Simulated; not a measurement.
## Clamped-ion strain scan in TlI

Method: DFT r2SCAN, scalar-relativistic, plane waves, PAW. Settings: plane waves to 500 eV, k-mesh 6×6×4 (Γ-centred), Gaussian smearing 0.05 eV. Spin–orbit coupling is left out, which can shift energies with elements as heavy as these. No spin polarisation. Energies are free energies at this smearing, counted from the undisturbed cell; pressure is positive in compression.

Zero of the scan (as given, not relaxed at this level; it stands at 0.6 GPa, and it needn't be the usual structure):

```yaml
crystal:
  lattice:
    - [2.29100, -6.46000, 0.00000]
    - [2.29100, 6.46000, 0.00000]
    - [0.00000, 0.00000, 5.25100]
  atoms:
    - { symbol: Tl, position: [0.60800, 0.39200, 0.25000] }
    - { symbol: Tl, position: [0.39200, 0.60800, 0.75000] }
    - { symbol: I, position: [0.86670, 0.13330, 0.25000] }
    - { symbol: I, position: [0.13330, 0.86670, 0.75000] }
```

The cell is strained by ε times the Voigt pattern (0, 0, 0, 0, 0, 1) (xx, yy, zz, yz, xz, xy; engineering shear) with fractional coordinates fixed.

```
      ε  ΔE (meV/atom) stress summed along the pattern (GPa, tension positive) pressure (GPa)
-0.0200            0.2                                                  -0.0854             0.6
-0.0100            0.1                                                  -0.0427             0.6
 0.0000            0.0                                                   0.0000             0.6
 0.0025            0.0                                                   0.0107             0.6
 0.0050            0.0                                                   0.0214             0.6
 0.0075            0.0                                                   0.0320             0.6
 0.0125            0.1                                                   0.0534             0.6
 0.0150            0.1                                                   0.0641             0.6
 0.0175            0.2                                                   0.0747             0.6
```

By symmetry 0.0200 repeats -0.0200, -0.0150 repeats 0.0150, 0.0100 repeats -0.0100, -0.0050 repeats 0.0050 in energy, with the opposite slope along the path.

Timing: 9 of the runs behind this (r2SCAN single point; inputs of 4 atoms) needed 29 to 36 s of wall time each (median 35 s), on one thread of Arm Neoverse V2. Launch command: `dft run input.yaml --threads 1 --pin off --max-ram 2560MiB --backend cpu --events-out ev --progress --plain --runs-dir out`. The hosts were shared, and the program was a development build.
